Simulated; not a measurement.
**LiGaO₂: energy along a strain**

LiGaO₂, R-3m, a = 2.911 Å, c = 14.466 Å (as given, not relaxed at this level: -6.3 GPa, forces to 0.21 eV/Å). The structure is a COD entry; whether it is the stable form wasn't checked. The program: LDA, PAW, 420 eV, Γ-centred 9×9×9 mesh on 4 atoms, Gaussian smearing 0.05 eV; no spin polarisation. Cell vectors (Å): 1.456 0.840 4.822; -1.456 0.840 4.822; 0.000 -1.681 4.822. The cell is strained by x per cent times the pattern (0 0 1 0 0 0) in the order xx yy zz yz xz xy (engineering shears), with fractional coordinates held. y is the free energy over the start, V0 = 8.849 Å³/atom.

```tsv
x (%)	y (meV/atom)
-2.00	-3.94
-1.50	-3.57
-1.00	-2.76
-0.50	-1.59
0.00	0.00
0.50	?
1.00	4.34
1.50	7.06
1.75	8.59
2.00	10.20
```

Fit y = c1 x + c2 x² + c3 x³ to the other rows, get the stiffness along the pattern, and predict the missing energy.

Least squares on the rows shown. y = 3.557 x + 0.7813 x² − 0.005489 x³. The clamped-ion stiffness p·C·p = 2 × 7.813 eV × 160.2 / 8.849 Å³ = 283 GPa, which is C33 in these axes (second derivative at the start, which stands under stress). At x = 0.50 the fit asked for gives 1.97 meV/atom. The run gave 1.98 meV/atom, so the fit is 0.01 meV/atom too low, within twice the rms miss on the fitted rows (0.009 meV/atom).

Cost: 10 of the runs behind this (LDA single point; inputs of 4 atoms) needed 2.9 to 3.2 s of wall time each (median 3.1 s), on one thread (processor not recorded). The program was a development build.
